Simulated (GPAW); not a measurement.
## GaAs: single point with PBE

The system is GaAs.

```
As Ga
1.0
     2.67506    0.00000    0.00000
     0.00000    5.26948    0.00000
     0.00000    0.00000    2.82210
As Ga
1 1
Cartesian
  -0.0005 0.0336 -0.0106
  -0.0722 2.6436 1.8226
```

The cell comes from a database or a generator and needn't be the stable form of this composition.

The cell isn't the ideal one: atoms moved at random, drawn with an rms of 0.05 Å.

```yaml
Program: GPAW 26.7.0
Task: single point
Functional: PBE
Potentials_or_basis: GPAW PAW data sets (gpaw-data 1.2.1)
Cutoff: 600 eV
Basis: pw
k_mesh: 10 × 5 × 9
Occupations: fermi-dirac, width 0.05 eV
Spin: no spin polarisation
```

```json
{
 "Pressure": "0.1 GPa",
 "Largest force": "0.078 eV/Å",
 "Band gap on the k mesh": "none (metal or under the smearing width)"
}
```

Forces on the atoms (eV/Å):
```
As  -0.024 -0.053 -0.051
Ga   0.024  0.053  0.051
```

Stress tensor (GPa, compression positive):
```
-1.13  0.00  0.01
 0.00  0.70 -0.09
 0.01 -0.09  0.65
```

Levels at points of the mesh, in eV from the Fermi level:
```
           k point  band 2  band 3  band 4  band 5  band 6  band 7
(0.00, 0.00, 0.00)   -7.70   -5.44    3.87    5.64    7.03    7.83
(0.50, 0.00, 0.00)   -6.03   -3.06   -2.33   -1.62    3.57    6.32
```

Run time: 28 s on 1 thread of INTEL(R) XEON(R) PLATINUM 8581C CPU @ 2.10GHz (Emerald Rapids) (shared host), peak memory 0.25 GiB.
